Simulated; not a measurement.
Input of a run:

Contents of input.yaml:

```yaml
crystal:
  lattice:
    - [3.8409313358, 0.0, 0.0]
    - [-1.9204656679, 3.326344111, 0.0]
    - [0.0, 0.0, 3.91554956]
  atoms:
    - { symbol: "Y", position: [0.0, 0.0, 0.0] }
    - { symbol: Se, position: [0.6666666667, 0.3333333333, 0.5] }
    - { symbol: H, position: [0.3333333333, 0.6666666667, 0.0] }
hamiltonian:
  xc: r2scan
  pseudopotentials: { kind: paw }
kpoints:
  mp_grid: { grid: [5, 5, 4] }
  band_path:
    path:
      - [[0.0, 0.0, 0.0], [0.5, 0.0, 0.0], [0.3333333333, 0.3333333333, 0.0], [0.0, 0.0, 0.0], [0.0, 0.0, 0.5], [0.5, 0.0, 0.5], [0.3333333333, 0.3333333333, 0.5], [0.0, 0.0, 0.5]]
      - [[0.5, 0.0, 0.5], [0.5, 0.0, 0.0]]
      - [[0.3333333333, 0.3333333333, 0.0], [0.3333333333, 0.3333333333, 0.5]]
    npoints: 14
scf:
  occupations: { method: fermi_dirac, width: 0.05 }
  n_extra_bands: 7
output:
  forces: true
  stress: true
  eigenvalues: true
  fatbands: false
```

Potentials or basis: built-in PAW.

The run is started by

```bash
$ dft run input.yaml --threads 2 --pin off --max-ram 5632MiB --backend cpu --events-out ev --progress --plain --runs-dir out
```

Question: Predict the band gap on the k mesh.

Answer: 2.05 eV, indirect (least direct gap 2.34 eV).

Question: Estimate the pressure.

Answer: 0.0 GPa.

Question: What does it give for the band gap along the path?

Answer: 2.05 eV, indirect (least direct gap 2.34 eV).

Stress tensor (GPa, compression positive):
```
-0.07  0.00  0.00
 0.00 -0.07  0.00
 0.00  0.00  0.23
```

Caveat: the PAW data sets come from PBE, with cores solved anew for the run's functional, which leaves a small shift of forces and pressure. r2SCAN opens gaps a little over a GGA but as a rule still falls short of measured ones.

The r2SCAN band structure behind this (3 atoms in its input) took 8 s on 2 threads of Arm Neoverse V1, with a peak memory of 0.43 GiB. The host was shared with other jobs. The program was a development build.
